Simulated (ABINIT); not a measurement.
Runs of ABINIT 10.8.3 (patched build) on Bi2Te2Se. The structure is trigonal, space group R-3m (No. 166). The conventional cell has a = 4.322 Å, b = 4.322 Å, c = 31.757 Å, α = 90.00°, β = 90.00°, γ = 120.00°. Bi (site symmetry 3m) is surrounded by 3 Te at 3.05 Å and 3 Se at 3.11 Å. Te (site symmetry 3m) has 3 Bi at 3.05 Å as nearest neighbours. Se (site symmetry -3m) is surrounded by 6 Bi at 3.11 Å. The cell is a database's computed one.

```tsv
level	potentials or basis	k mesh	mesh quality	gap on the mesh (eV)	largest force (eV/Å)
PBEsol	JTH PAW PBE v2.0	3 × 3 × 3	coarse	(b)	0.17
PBE	JTH PAW PBE v2.0	6 × 6 × 6	not flagged	0.48	(a)
PBE	JTH PAW PBE v2.0	4 × 4 × 4	coarse	0.47	0.10
PBEsol	JTH PAW PBE v2.0	6 × 6 × 6	not flagged	(c)	0.07
LDA	JTH PAW LDA v2.0	3 × 3 × 3	coarse	0.38	0.28
```

Alike in all rows: task single point; no spin polarisation; cell as given; cutoff (eV) 408; smearing fermi-dirac 0.05 eV.

Question: Estimate the missing entries.

Answer: (a) 0.15; (b) 0.42; (c) 0.41.

Caveats: some runs use coarse meshes; spin-orbit coupling is left out, which as a rule narrows the gap of such compounds by several tenths of an eV; the PAW data sets were made with another functional, which shifts forces and pressure a little (some runs); an odd mesh through Γ misses points on the zone boundary, where band edges often lie (some runs).

A k mesh can miss the band edges, and the runs leave out spin-orbit coupling on Bi, Se, Te.

Wall-clock times with 5 atoms in the input: LDA single point, 84 s; PBEsol single point (2 runs), 1.9 to 8.1 min each; PBE single point (2 runs), 3.3 to 8.7 min each. They ran on one thread of Arm Neoverse V2. Launch command: `abinit run.abi > log 2>&1`. This isn't a like-for-like benchmark. The hosts were shared with other jobs, which can slow a run.
